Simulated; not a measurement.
**MnB (Pnma) at 2 levels of theory**

One geometry, relaxed with PBE; plane waves with PAW potentials, scalar-relativistic. Collinear spin, ending at -7.4 μB a primitive cell. Gaps are the least over mesh and band path; pressure is positive in compression.

```yaml
crystal:
  lattice:
    - [5.44109, 0.00000, 0.00000]
    - [0.00000, 2.97999, 0.00000]
    - [0.00000, 0.00000, 4.11007]
  atoms:
    - { symbol: Mn, position: [0.67554, 0.25000, 0.62302] }
    - { symbol: Mn, position: [0.82446, 0.75000, 0.12302] }
    - { symbol: Mn, position: [0.17554, 0.25000, 0.87698] }
    - { symbol: Mn, position: [0.32446, 0.75000, 0.37698] }
    - { symbol: B, position: [0.53358, 0.25000, 0.11514] }
    - { symbol: B, position: [0.96642, 0.75000, 0.61514] }
    - { symbol: B, position: [0.03358, 0.25000, 0.38486] }
    - { symbol: B, position: [0.46642, 0.75000, 0.88486] }
```

```csv
level,cutoff (eV),k mesh,gap (eV),pressure (GPa),largest moment (μB)
PBE,420,8×12×10,0,0.0,1.81
```

Task: What comes out on the same cell with PBEsol?

Result:
| level | cutoff (eV) | k mesh | gap (eV) | pressure (GPa) | largest moment (μB) |
| --- | --- | --- | --- | --- | --- |
| PBEsol | 420 | 8×12×10 | 0 | -8.1 | 1.78 |

It was relaxed from a cell as deposited in COD.

Cost: 3 of the runs behind this (inputs of 8 atoms) took 2.6 to 3.8 min of wall time each, on one thread of AMD EPYC 9R45 (Zen 5). Of these: PBEsol single point, 3.1 min; PBE cell relaxation, 3.8 min. The times give a sense of scale, and aren't a controlled comparison. The hosts were shared with other jobs. The program was a development build.
